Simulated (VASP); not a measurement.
HBr: single point with PBEsol

HBr:

```
H Br
1.0
     3.06000   -2.72000    0.00000
     3.06000    2.72000    0.00000
     0.00000    0.00000    5.61400
H Br
2 2
Direct
  0.92500 0.07500 0.82100
  0.07500 0.92500 0.32100
  0.75000 0.25000 0.00000
  0.25000 0.75000 0.50000
```

```
Program             : VASP 6.6.1
Task                : single point
Functional          : PBEsol
Potentials or basis : VASP PAW PBE potentials, release 64 (H, Br)
Cutoff              : 520 eV
k mesh              : 6 × 6 × 6
Occupations         : gaussian, width 0.05 eV
Spin                : no spin polarisation
```

```json
{"Pressure": "2.7 GPa", "Largest force": "1.827 eV/Å", "Band gap on the k mesh": "4.62 eV, direct"}
```

Forces on the atoms (eV/Å):
```
H    0.000 -1.265 -1.319
H    0.000  1.265 -1.319
Br   0.000  1.202  1.319
Br   0.000 -1.202  1.319
```

Stress tensor (GPa, compression positive):
```
0.18 0.00 0.00
0.00 3.76 0.00
0.00 0.00 4.11
```

Levels at points of the mesh, in eV from the valence-band top:
```tsv
k point	band 5	band 6	band 7	band 8	band 9	band 10	band 11	band 12
(0.00, 0.00, 0.00)	-0.66	-0.52	-0.46	0.00	4.62	6.24	6.85	8.03
(0.50, 0.00, 0.00)	-1.50	-1.31	-0.50	-0.43	6.82	6.97	8.52	8.61
(0.50, 0.50, 0.00)	-1.93	-1.07	-0.80	-0.64	5.33	5.44	6.73	7.82
(0.00, 0.00, 0.50)	-0.90	-0.90	-0.27	-0.27	6.83	6.83	7.84	7.84
(0.50, 0.00, 0.50)	-1.13	-1.13	-0.32	-0.32	5.77	5.77	8.50	8.50
(0.50, 0.50, 0.50)	-1.36	-1.36	-1.17	-1.17	6.60	6.60	8.42	8.42
```

It took 48 s on 1 thread of AMD EPYC 7R13 Processor (Zen 3), with other jobs on the host, peak memory 0.19 GiB.

Caveat: the PAW data sets were made with another functional, which shifts forces and pressure a little. A hybrid or GW would open this gap; PBEsol tends to underestimate it.
